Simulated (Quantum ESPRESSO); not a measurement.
## AgI under changes of volume

One of the cells (33.902 Å³/atom); the others are scaled copies at fixed shape and fractional positions:

```
I Ag
1.0
     0.00000    3.23650    3.23650
     3.23650    0.00000    3.23650
     3.23650    3.23650    0.00000
I Ag
1 1
Direct
  0.75000 0.75000 0.75000
  0.00000 0.00000 0.00000
```

Measurements of this composition are mostly on another form, of space group No. 229.

* Program: Quantum ESPRESSO 7.5
* Functional: PBE
* Potentials or basis: SSSP 1.3 efficiency PBE
* Cutoff: 816 eV
* Density cutoff: 5987 eV
* k mesh: 7 × 7 × 7
* Occupations: fermi-dirac, width 0.05 eV
* Spin: no spin polarisation

| volume (Å³/atom) | energy over the lowest point (meV/atom) | pressure (GPa) |
| --- | --- | --- |
| 31.868 | 65.87 | 5.2 |
| 32.546 | 45.93 | 4.2 |
| 33.224 | 30.15 | 3.3 |
| 33.902 | 18.05 | 2.5 |
| 34.580 | 9.24 | 1.7 |
| 35.258 | ? | ? |
| 35.936 | 0.00 | 0.5 |

Question: What does the run at 35.258 Å³/atom give?

Answer: Energy over the lowest point 3.33 meV/atom; pressure 1.1 GPa.

Worked out: A Birch-Murnaghan fit of order 3 (a polynomial in V^(-2/3)) to the other rows has its minimum at 36.61 Å³/atom, just outside them, with B0 = V·E''(V) = 26 GPa and B' = 5.4. It gives 3.33 meV/atom at 35.258 Å³/atom, against the run's 3.33, and -dE/dV = 1.1 GPa, against 1.1.

Energies are extrapolated to zero smearing.

Cost: 7 timed runs behind this (PBE single point; inputs of 2 atoms) took 20 to 27 s of wall time each (median 23 s), on 2 MPI ranks of AMD EPYC 7R43 (Zen 3). Launch command: `OMP_NUM_THREADS=1 mpirun -n 2 pw.x -nk 2 -in pw.in > pw.out`. The hosts were shared with other jobs.
